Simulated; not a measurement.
## LiNbO3 stretched along one axis: stress and gap

Cell: an entry of the Crystallography Open Database (COD), ions relaxed with PBE at fixed cell.

```
Li Nb O
1.0
     2.60600    1.50457    4.78533
    -2.60600    1.50457    4.78533
     0.00000   -3.00915    4.78533
Li Nb O
2 2 6
Direct
  0.35648 0.35648 0.35648
  0.64352 0.64352 0.64352
  0.14395 0.14395 0.14395
  0.85605 0.85605 0.85605
  0.56181 0.95517 0.21626
  0.21626 0.56181 0.95517
  0.95517 0.21626 0.56181
  0.43819 0.04483 0.78374
  0.78374 0.43819 0.04483
  0.04483 0.78374 0.43819
```

Atoms are numbered from 1 in the order listed; like atoms form one site, named after its first atom.

Level of theory: DFT, PBE, plane waves and PAW, scalar-relativistic, 420 eV cutoff, Γ-centred 7×7×7 k-points, Fermi–Dirac smearing 0.02 eV.

The cell is stretched along z (the third Cartesian axis of the run's cell), x and y held, and the ions relax again each time. Tension counts as positive.

| strain along z (%) | stress along z (GPa) | stress along x (GPa) | gap on the k-mesh (eV) |
| --- | --- | --- | --- |
| -3 | -5.3 | -3.1 | 3.95 |
| -2 | -3.8 | -2.7 | 3.97 |
| -1 | -2.4 | -2.4 | 3.98 |
| 0 | -1.1 | -2.2 | 3.99 |
| +1 | 0.1 | -1.9 | 4.00 |
| +2 | 1.4 | -1.7 | 4.01 |
| +3 | ? | ? | ? |

**Question.** Estimate the row at +3 % from the others.

**Answer.** stress along z (GPa): 2.4; stress along x (GPa): -1.6; gap on the k-mesh (eV): 4.01. Worked: parabolas through the other 6 rows give 2.4 and -1.5 GPa at +3 %. Their slopes at zero strain are 129 GPa (the stiffness along z) and 26 GPa (the coupling of z to x). They hold at this cell, where the calculated pressure is 1.8 GPa. The gap opens by 9 meV per per cent of stretch between the rows next to zero strain; the parabola gives 4.01 eV for the withheld row.

PBE gaps are too small, by a third to a half in many semiconductors; their changes with strain are better.

All values belong to this cell and structure model.

Run times: 7 timed runs behind this (inputs of 10 atoms) took 8.5 to 17 s of wall time each (median 12 s), on 4 threads of Intel Xeon Platinum 8488C (Sapphire Rapids). Launch command: `dft run input.yaml --threads 4 --pin off --max-ram 8192MiB --backend cpu --events-out ev --progress --plain --runs-dir out`. The hosts were shared, so the times are rough. The program was a development build.
